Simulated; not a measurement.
Set up this calculation, as the native input.

```
Task                : relaxation of cell and atoms
Functional          : LDA
Potentials or basis : built-in PAW
Cutoff              : 420 eV (not typed: the program's choice for these potentials)
k mesh              : 10 × 10 × 10
Occupations         : fermi-dirac, width 0.05 eV
Spin                : no spin polarisation
```

Crystal: Al2O3.

```xyz
5
Lattice="1.5008 0.8665 5.7667 -1.5008 0.8665 5.7667 0.0000 -1.7330 5.7667" Properties=species:S:1:pos:R:3 pbc="T T T"
Al    0.0000    0.0000    5.3066
Al    0.0000    0.0000   13.9623
O     0.0000    0.0000    3.3475
O     0.0000    0.0000    7.2293
O     0.0000    0.0000   16.8128
```

Measurements of this composition are mostly on another form, of space group No. 167.

The input as run:

input.yaml

```yaml
crystal:
  lattice:
    - [1.500843248, 0.8665122532, 5.76671378]
    - [-1.500843248, 0.8665122532, 5.76671378]
    - [0.0, -1.7330245065, 5.76671378]
  atoms:
    - { symbol: Al, position: [0.30673961, 0.30673961, 0.30673961] }
    - { symbol: Al, position: [0.80706128, 0.80706128, 0.80706128] }
    - { symbol: O, position: [0.19349481, 0.19349481, 0.19349481] }
    - { symbol: O, position: [0.41787587, 0.41787587, 0.41787587] }
    - { symbol: O, position: [0.97182741, 0.97182741, 0.97182741] }
hamiltonian:
  xc: lda
  pseudopotentials: { kind: paw }
kpoints:
  mp_grid: { grid: [10, 10, 10] }
scf:
  occupations: { method: fermi_dirac, width: 0.05 }
output:
  forces: true
  stress: true
  eigenvalues: true
relax:
  f_tol: 0.01
  max_steps: 40
  cell: { stress_tol: 0.05 }
```

Potentials or basis: built-in PAW.

The run is started by

```sh
$ dft run input.yaml --threads 2 --pin off --max-ram 5632MiB --backend cpu --events-out ev --progress --plain --runs-dir out
```

Results of the run:

The relaxed volume is 8.84 Å³/atom and the relaxed cell is a = 5.973 Å, b = 5.973 Å, c = 5.973 Å, α = 28.97°, β = 28.97°, γ = 28.97°. The space group after relaxing (to 0.05 Å) is R3m (No. 160), the energy gained by relaxing is 2.0 meV/atom and the ionic steps are 7. The pressure after relaxing is 0.0 GPa and the largest force after relaxing is 0.003 eV/Å. The band gap on the k mesh is 4.36 eV, direct.

Caveat: the plane-wave basis is chosen anew once the cell has moved, so the energies of steps on either side of that aren't comparable; the pressure holds a Pulay correction of +1.2 GPa for the finite cutoff; the PAW data sets come from PBE, with cores solved anew for the run's functional, which leaves a small shift of forces and pressure.

Run time: 35 s on 2 threads of Arm Neoverse V1, with other jobs on the host, peak memory 0.39 GiB.
